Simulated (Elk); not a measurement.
**Band structure of GdAl**

```xyz
2
Lattice="3.6280 0.0000 0.0000 0.0000 3.6280 0.0000 0.0000 0.0000 3.6280" Properties=species:S:1:pos:R:3 pbc="T T T"
Gd    0.0000    0.0000    0.0000
Al    1.8140    1.8140    1.8140
```

Atom numbers follow the list: Gd1, Al2.

The conventional cell has a = 3.628 Å, b = 3.628 Å, c = 3.628 Å, α = 90.00°, β = 90.00°, γ = 90.00°. Gd (atom 1) has 8 Al at 3.14 Å as nearest neighbours. Al (atom 2) is surrounded by 8 Gd at 3.14 Å.

The cell is the one relaxed in the Materials Project (mp-12753), not relaxed further here; entries there can be hypothetical.

Where the f shell is localised, expect the real compound to differ from this run without U.

Runs of this kind can end on a higher state of the open shell or of the magnetic order, so this needn't be the ground state of the method.

No spin–orbit coupling, which matters for the heavy atoms here.

The calculation used DFT, PBE, all-electron APW+lo, Dirac cores, scalar-relativistic bands in Elk 11.2.3 with local patches.

The runs use a Γ-centred 8×8×8 k mesh, Fermi–Dirac smearing of 0.0544 eV, R·Kmax = 8 on the mean sphere radius, lmax = 10, spin-polarised from start moments Gd1 up, ending with a cell moment of 7.03 μB; Elk's stock basis has no local orbital for empty d or f shells, so empty levels can lie too high; no run of a second program bears this one out, and levels, gaps and moments can depend on Elk's basis and start.

Points in fractions of the reciprocal vectors of this cell: Γ (0, 0, 0), X (0, 0.5, 0), M (0.5, 0.5, 0), R (0.5, 0.5, 0.5). The path joins them by straight lines in the order Γ–X–M–Γ–R–X–R–M; legs that retrace an earlier one aren't tabulated. Energies are in eV from the Fermi level.

(1) Is there a gap?

(2) List the levels between -5 and 5 eV at the symmetry points.

## Answers

(1) none: bands cross the Fermi level, a metal.

(2) 
Γ spin-up: -4.53 (×2), -4.53, -4.52 (×2), -4.51, -4.47, -0.97 (×2), 3.49 (×3), 3.91, 3.91 (×2)
Γ spin-down: -0.22 (×2), 0.42 (×3), 0.47 (×3), 0.61, 3.83 (×3), 4.96, 4.97 (×2)
X spin-up: -4.96, -4.55, -4.52 (×2), -4.50, -4.46 (×2), -4.38, -4.08, 0.04, 0.70 (×2), 4.40
X spin-down: -4.63, -3.71, 0.28, 0.47, 0.49 (×2), 0.55, 0.65 (×2), 1.01, 1.22 (×2)
M spin-up: -4.91, -4.58 (×2), -4.53, -4.50 (×2), -4.47, -4.45, -0.88, -0.87 (×2), 1.93 (×2)
M spin-down: -4.80, -0.85 (×2), -0.12, 0.42, 0.51 (×2), 0.62, 0.67, 0.73 (×2), 2.73 (×2)
R spin-up: -4.66, -4.55, -4.54 (×2), -4.46 (×3), -2.71 (×3), -1.29, 4.12 (×3)
R spin-down: -2.43 (×3), -1.96, 0.52, 0.53 (×2), 0.60 (×2), 0.60, 1.04, 4.81 (×3)

Run time: the Elk run behind this (2 atoms in its input) took 3 min of wall time on one thread (processor not recorded).
